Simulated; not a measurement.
# MoP (P-6m2): equation of state with a fit from a Python script

Where is the equilibrium volume of MoP (P-6m2), and how stiff is it? A script is to give an equation of state with a fit; the system is MoP (P-6m2).

All numbers are computed with an electronic-structure code, driven from Python. Level of theory: DFT PBE, plane waves, PAW.

## (1) Starting point

The structure is hexagonal, space group P-6m2 (No. 187). The conventional cell has a = 3.223 Å, b = 3.223 Å, c = 3.191 Å, α = 90.00°, β = 90.00°, γ = 120.00°. Mo (site symmetry -6m2) is surrounded by 6 P at 2.45 Å. P (site symmetry -6m2) has 6 Mo at 2.45 Å in its first shell of neighbours.

No structure file is read: the coordinates are typed or built in the script.

## (2) The code

Contents of eos_mop.py:

```python
"""Equation of state of MoP."""

import dft
import numpy as np

VECTORS = np.array([
    [3.223, 0.0, 0.0],
    [-1.6115, 2.79119988, 0.0],
    [0.0, 0.0, 3.191],
])
SITES = [
    ("Mo", (0.0, 0.0, 0.0)),
    ("P", (1 / 3, 2 / 3, 0.5)),
]


def make_crystal(cell):
    crystal = dft.Crystal(lattice=dft.Lattice.of(cell))
    for symbol, position in SITES:
        crystal = crystal.atom(symbol, position)
    return crystal

# uniform scaling of the cell
volumes, energies, pressures = [], [], []
for scale in np.linspace(0.88, 1.12, 7):
    cell = VECTORS * scale ** (1 / 3)
    job = (
        make_crystal(cell).calculation()
        .functional(dft.Functional.PBE)
        .occupations("methfessel_paxton", width=100 * dft.meV)
        .scf(tolerance=1e-09)
        .basis(500)
        .kpoints(12, 12, 11)
        .stress()
    )
    report = job.run().report
    volumes.append(abs(np.linalg.det(cell)) / len(SITES))
    energies.append(report["free_energy_ev"] / len(SITES))
    pressures.append(np.trace(report["stress_gpa"]) / 3)
    print(f"V = {volumes[-1]:8.4f} A^3/atom  F = {energies[-1]:.5f} eV/atom  P = {pressures[-1]:8.3f} GPa")

# third-order Birch-Murnaghan: a cubic in V^(-2/3)
x = np.array(volumes) ** (-2 / 3)
poly = np.polynomial.Polynomial.fit(x, energies, 3).convert()
roots = poly.deriv().roots()
x0 = min((r.real for r in roots if abs(r.imag) < 1e-9 and poly.deriv(2)(r.real) > 0), key=lambda r: abs(r - x.mean()))
v0 = x0 ** -1.5
b0 = 4 / 9 * poly.deriv(2)(x0) * v0 ** (-7 / 3) * 160.21766
b1 = 4 + 2 / 3 * x0 * poly.deriv(3)(x0) / poly.deriv(2)(x0)
print(f"V0 = {v0:.4f} A^3/atom, B0 = {b0:.1f} GPa, dB/dP = {b1:.2f}")
```

## (3) Launch

Launch:

```
python eos_mop.py
```

Log:

```text
DeckWarning: output.stress: scf.convergence.dr2_threshold = 1e-9 eV is looser than the 2e-10 eV advised for a printed stress (1e-10 eV for each atom of the cell: 2). What an SCF threshold leaves in a stress goes as its square root, and in the free energy as [...]
V =  12.6308 A^3/atom  F = -2856.31307 eV/atom  P =   42.227 GPa
V =  13.2049 A^3/atom  F = -2856.43447 eV/atom  P =   26.108 GPa
V =  13.7791 A^3/atom  F = -2856.50391 eV/atom  P =   13.114 GPa
V =  14.3532 A^3/atom  F = -2856.53145 eV/atom  P =    2.631 GPa
V =  14.9273 A^3/atom  F = -2856.52518 eV/atom  P =   -5.823 GPa
V =  15.5014 A^3/atom  F = -2856.49168 eV/atom  P =  -12.630 GPa
V =  16.0756 A^3/atom  F = -2856.43626 eV/atom  P =  -18.095 GPa
V0 = 14.5196 A^3/atom, B0 = 222.9 GPa, dB/dP = 4.41
```

(Warnings from the package without file and line, shortened.)

Run time: 16 s. Hardware: 1 thread of Intel Xeon 6975P-C (Granite Rapids), shared host; peak memory 0.45 GiB.

## (4) The runs side by side

One row for each of the 7 runs:

| run | volume (Å³/atom) | energy from run 4 (meV/atom) | pressure (GPa) | SCF cycles | CPU time (s) |
| --- | --- | --- | --- | --- | --- |
| 1 | 12.631 | 218.38 | 42.23 | 6 | 2.2 |
| 2 | 13.205 | 96.98 | 26.11 | 6 | 1.9 |
| 3 | 13.779 | 27.54 | 13.11 | 6 | 2 |
| 4 | 14.353 | 0.00 | 2.63 | 7 | 2.1 |
| 5 | 14.927 | 6.26 | -5.82 | 6 | 2.2 |
| 6 | 15.501 | 39.77 | -12.63 | 6 | 2.3 |
| 7 | 16.076 | 95.18 | -18.10 | 6 | 2.5 |

Energies are free energies F = E - TS of the smeared occupations. 

## (5) Outcome

| quantity | value |
| --- | --- |
| runs compared | 7 |
| range of energy | 218.38 meV/atom |
| lowest point, volume (Å³/atom) | 14.353 |
| equilibrium volume (fit) | 14.52 Å³/atom |
| bulk modulus (fit) | 223 GPa |

In words: A third-order Birch-Murnaghan fit through the 7 points has its minimum at 14.52 Å³ an atom, 1.2 % above the typed cell, with a bulk modulus of 223 GPa. From that minimum the energy rises by 219.7 meV an atom on the compressed side and 96.5 meV on the expanded side. Caveats:
- No spin polarisation was allowed.
- Shape and fractional positions are held along the curve, so the bulk modulus is an upper value where they are free to relax.
- Pressure is positive in compression.
